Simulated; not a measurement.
**Deforming ScSi2**

```xyz
3
Lattice="3.6600 0.0000 0.0000 -1.8300 3.1697 0.0000 0.0000 0.0000 3.8700" Properties=species:S:1:pos:R:3 pbc="T T T"
Sc    0.0000    0.0000    0.0000
Si    0.0000    2.1131    1.9350
Si    1.8300    1.0566    1.9350
```

Atoms are numbered in the order listed.

The geometry is COD entry 1538810, unchecked; take it as a test cell.

Spin polarisation is left out, and whether a magnetic state lies lower isn't shown here.

Level of theory: DFT, PBEsol, all-electron LAPW, scalar-relativistic.

The runs use a Γ-centred 13×13×11 k mesh, Fermi–Dirac smearing of 0.05 eV, basis error target 1 meV/atom, no spin polarisation.

The unchanged cell is at 21.7 GPa.

In a metal, stresses and small energies carry noise from the k mesh.

x, y and z are the Cartesian axes of the cell as listed; fractional coordinates follow a strain, and an engineering shear is twice the off-diagonal strain component.

(1) One change gave: energy change +4 meV/atom; stress change (xx, yy, zz, yz, xz, xy) 0.30, 0.02, 0.21, 1.09, 1.07, 1.80 GPa, compression positive; change of the force on Si2 (0.527, 0.011, -0.011) eV/Å. Which change was it?
A. equal xy, yz and zx engineering shear strains of +2 %
B. equal xy, yz and zx engineering shear strains of +1 %
C. equal xy, yz and zx engineering shear strains of -2 %
D. equal xy, yz and zx engineering shear strains of -1 %

## Answers

(1) C. For equal xy, yz and zx engineering shear strains of -1 %: energy change under 1 meV/atom; stress change (xx, yy, zz, yz, xz, xy) 0.07, 0.00, 0.05, 0.51, 0.50, 0.76 GPa, compression positive; change of the force on Si2 (0.270, 0.003, -0.003) eV/Å. For equal xy, yz and zx engineering shear strains of +1 %: energy change under 1 meV/atom; stress change (xx, yy, zz, yz, xz, xy) 0.08, -0.01, 0.05, -0.45, -0.44, -0.70 GPa, compression positive; change of the force on Si2 (-0.276, 0.002, -0.003) eV/Å. For equal xy, yz and zx engineering shear strains of +2 %: energy change +4 meV/atom; stress change (xx, yy, zz, yz, xz, xy) 0.32, -0.02, 0.20, -0.86, -0.84, -1.61 GPa, compression positive; change of the force on Si2 (-0.549, 0.010, -0.011) eV/Å.

Cost: 5 timed runs behind this (inputs of 3 atoms) took 49 s to 4.7 min of wall time each (median 4.6 min), on one thread of Arm Neoverse V1 or Arm Neoverse V2. Launch command: `dft run input.yaml --threads 1 --pin off --max-ram 4096MiB --backend cpu --events-out ev --progress --plain --runs-dir out`. The hosts were shared, so the times are rough. The program was a development build.
